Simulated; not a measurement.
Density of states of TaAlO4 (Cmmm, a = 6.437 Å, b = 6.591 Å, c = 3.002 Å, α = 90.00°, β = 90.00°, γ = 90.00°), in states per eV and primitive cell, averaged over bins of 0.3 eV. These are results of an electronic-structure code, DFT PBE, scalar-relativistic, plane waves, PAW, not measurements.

Settings: cutoff 420 eV, Γ-centred mesh 6×6×10 on the computed 6-atom cell, Gaussian smearing of 0.02 eV; no spin polarisation.

The cell is relaxed at this level. The states (both spins) are summed by tetrahedra on a 9×9×15 mesh at the self-consistent density. Energies are bin centres; the table starts no lower than −8 eV and ends at 6 eV, or lower where the solved bands end.

The gap is 1.93 eV at this level, with the zero inside it.

| E − E_F (eV) | total | O 2p | Ta 5d | Al 3p | Al 3s | O 2s |
| --- | --- | --- | --- | --- | --- | --- |
| -7.90 | 0.47 | 0.30 | 0.10 | 0.01 | 0.04 | 0.01 |
| -7.60 | 1.47 | 0.94 | 0.31 | 0.06 | 0.07 | 0.04 |
| -7.30 | 2.27 | 1.54 | 0.35 | 0.04 | 0.26 | 0.03 |
| -7.00 | 2.50 | 1.75 | 0.31 | 0.05 | 0.29 | 0.04 |
| -6.70 | 1.96 | 1.38 | 0.30 | 0.10 | 0.07 | 0.02 |
| -6.40 | 4.23 | 3.01 | 0.71 | 0.26 | 0.06 | 0.05 |
| -6.10 | 3.08 | 2.21 | 0.57 | 0.16 | 0.02 | 0.04 |
| -5.80 | 4.63 | 3.38 | 0.83 | 0.20 | 0.03 | 0.07 |
| -5.50 | 3.72 | 2.78 | 0.59 | 0.16 | 0.02 | 0.06 |
| -5.20 | 2.84 | 2.15 | 0.43 | 0.10 | 0.02 | 0.06 |
| -4.90 | 3.32 | 2.55 | 0.47 | 0.12 | 0.04 | 0.07 |
| -4.60 | 3.92 | 3.11 | 0.44 | 0.15 | 0.04 | 0.08 |
| -4.30 | 4.29 | 3.53 | 0.41 | 0.11 | 0.04 | 0.08 |
| -4.00 | 3.90 | 3.28 | 0.36 | 0.08 | 0.03 | 0.05 |
| -3.70 | 4.50 | 3.88 | 0.37 | 0.10 | 0.02 | 0.04 |
| -3.40 | 4.33 | 3.81 | 0.24 | 0.13 | 0.02 | 0.04 |
| -3.10 | 5.51 | 4.92 | 0.31 | 0.11 | 0.03 | 0.05 |
| -2.80 | 3.97 | 3.63 | 0.16 | 0.06 | 0.02 | 0.03 |
| -2.50 | 4.35 | 4.02 | 0.15 | 0.06 | 0.01 | 0.04 |
| -2.20 | 3.71 | 3.46 | 0.14 | 0.03 | 0.00 | 0.02 |
| -1.90 | 7.37 | 7.05 | 0.13 | 0.04 | 0.00 | 0.03 |
| -1.60 | 2.69 | 2.61 | 0.03 | 0.01 | 0.00 | 0.01 |
| -1.30 | 0.80 | 0.79 | 0.00 | 0.00 | 0.00 | 0.00 |
| -1.00 | 0.16 | 0.16 | 0.00 | 0.00 | 0.00 | 0.00 |
| -0.70 | 0.00 | 0.00 | 0.00 | 0.00 | 0.00 | 0.00 |
| -0.40 | 0.00 | 0.00 | 0.00 | 0.00 | 0.00 | 0.00 |
| -0.10 | 0.00 | 0.00 | 0.00 | 0.00 | 0.00 | 0.00 |
| 0.20 | 0.00 | 0.00 | 0.00 | 0.00 | 0.00 | 0.00 |
| 0.50 | 0.00 | 0.00 | 0.00 | 0.00 | 0.00 | 0.00 |
| 0.80 | 0.00 | 0.00 | 0.00 | 0.00 | 0.00 | 0.00 |
| 1.10 | 0.26 | 0.04 | 0.19 | 0.00 | 0.01 | 0.00 |
| 1.40 | 1.05 | 0.19 | 0.77 | 0.01 | 0.03 | 0.00 |
| 1.70 | 0.68 | 0.14 | 0.49 | 0.01 | 0.02 | 0.00 |
| 2.00 | 0.60 | 0.13 | 0.44 | 0.01 | 0.02 | 0.00 |
| 2.30 | 0.64 | 0.13 | 0.47 | 0.01 | 0.02 | 0.00 |
| 2.60 | 2.67 | 0.57 | 1.92 | 0.06 | 0.05 | 0.01 |
| 2.90 | 4.39 | 0.95 | 3.15 | 0.09 | 0.09 | 0.02 |
| 3.20 | 4.21 | 0.81 | 3.24 | 0.05 | 0.03 | 0.01 |
| 3.50 | 2.80 | 0.56 | 2.15 | 0.03 | 0.01 | 0.01 |
| 3.80 | 2.05 | 0.47 | 1.44 | 0.06 | 0.00 | 0.02 |
| 4.10 | 0.63 | 0.18 | 0.42 | 0.01 | 0.00 | 0.00 |
| 4.40 | 0.01 | 0.00 | 0.01 | 0.00 | 0.00 | 0.00 |
| 4.70 | 0.00 | 0.00 | 0.00 | 0.00 | 0.00 | 0.00 |
| 5.00 | 0.06 | 0.00 | 0.00 | 0.00 | 0.02 | 0.02 |
| 5.30 | 0.12 | 0.01 | 0.00 | 0.01 | 0.03 | 0.04 |
| 5.60 | 0.23 | 0.02 | 0.02 | 0.01 | 0.06 | 0.06 |

The columns after the total are the main Löwdin projections on the occupied valence shells of the potentials; 2 others are left out. The rest of the total lies in those, in shells that are empty in the free atom, which aren't projected, and between the atoms.

Spin-orbit coupling is left out, which matters for the bands of heavy elements.

Whether TaAlO4 exists in this form wasn't checked.

Cost: 4 timed runs behind this took 1.9 to 86 s of wall time each, on one thread of Arm Neoverse V1 (where recorded). For example: PBE single point, 86 s. Launch command of the longest: `dft run input.yaml --threads 1 --pin off --max-ram 2560MiB --backend cpu --events-out ev --progress --plain --runs-dir out`. Some hosts were shared with other jobs. The program was a development build.
